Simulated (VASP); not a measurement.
Write the native input for VASP 6.6.1 that does the following.

```yaml
Task: single point
Functional: LDA
Potentials_or_basis: VASP PAW LDA potentials, release 64 (Se, Ti_sv)
Cutoff: 750 eV
k_mesh: 12 × 12 × 1
Occupations: gaussian, width 0.05 eV
Spin: no spin polarisation
Vacuum_Å: 22
Dipole_correction: yes
Further_INCAR_settings: ALGO = Normal; EDIFF = 1e-08; NBANDS = 23
```

The structure of TiSe2 lies in POSCAR:

```
TiSe2
1.0
    3.5360000000      0.0000000000      0.0000000000
   -1.7680000000      3.0622658300      0.0000000000
    0.0000000000      0.0000000000     25.0644416000
Se Ti
2 1
Direct
    0.6666666667      0.3333333333      0.4388687438
    0.3333333333      0.6666666667      0.5611312562
    0.0000000000      0.0000000000      0.5000000000
```

The input as run:

INCAR

```
SYSTEM = TiSe2
  PREC = Accurate
  ENCUT = 750
  EDIFF = 1E-8
  ISMEAR = 0
  SIGMA = 0.05
  LREAL = .FALSE.
  LASPH = .TRUE.
  NELM = 120
  ALGO = Normal
  ISIF = 2
  LWAVE = .FALSE.
  LCHARG = .FALSE.
  LDIPOL = .TRUE.
  IDIPOL = 3
  DIPOL = 0.5 0.5 0.500
  NBANDS = 23
  LVHAR = .TRUE.
  LVACPOTAV = .TRUE.
```

KPOINTS

```
Automatic mesh
0
G
  12 12 1
  0 0 0
```

Potentials or basis: VASP PAW LDA potentials, release 64 (Se, Ti_sv).

Command:

```bash
$ cat potpaw_LDA.64/Se/POTCAR potpaw_LDA.64/Ti_sv/POTCAR > POTCAR
$ mpirun -np 1 vasp_std > vasp.out
```

Results of the run:

The largest force is 0.375 eV/Å. The band gap on the k mesh is none (metal or under the smearing width) and the work function of the upper face is 5.64 eV. The work function of the lower face is 5.64 eV.

Run time: 4.6 min on 1 thread of AMD EPYC 7R13 Processor (Zen 3), with other jobs on the host, peak memory 0.48 GiB.
